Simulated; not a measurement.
Crystal: CuTe.

```
Te Cu
1.0
     3.15500    0.00000    0.00000
     0.00000    4.09200    0.00000
     0.00000    0.00000    6.95600
Te Cu
2 2
Direct
  0.50000 0.50000 0.77870
  0.00000 0.00000 0.22130
  0.50000 0.00000 0.54730
  0.00000 0.50000 0.45270
```

Base run:

| Item | Value |
| --- | --- |
| Program | unnamed code |
| Functional | LDA |
| Potentials or basis | all-electron LAPW, scalar-relativistic |
| Cutoff | 269 eV (chosen from the basis error) |
| Basis error allowed | 0.002 eV/atom |
| k mesh | 8 × 7 × 4 |
| Occupations | fermi-dirac, width 0.05 eV |
| Spin | no spin polarisation |

Its results: pressure -5.0 GPa; largest force 0.520 eV/Å.

Question: The run is repeated on the same cell with these changes: functional from LDA to r2SCAN. What comes out?

Answer: Pressure -0.4 GPa; largest force 0.291 eV/Å.

Time and hardware: of two timed runs behind this (inputs of 4 atoms), the shorter took 44 s of wall time and the longer 49 s, on 2 threads of Arm Neoverse V2. The hosts were shared, and the program was a development build.
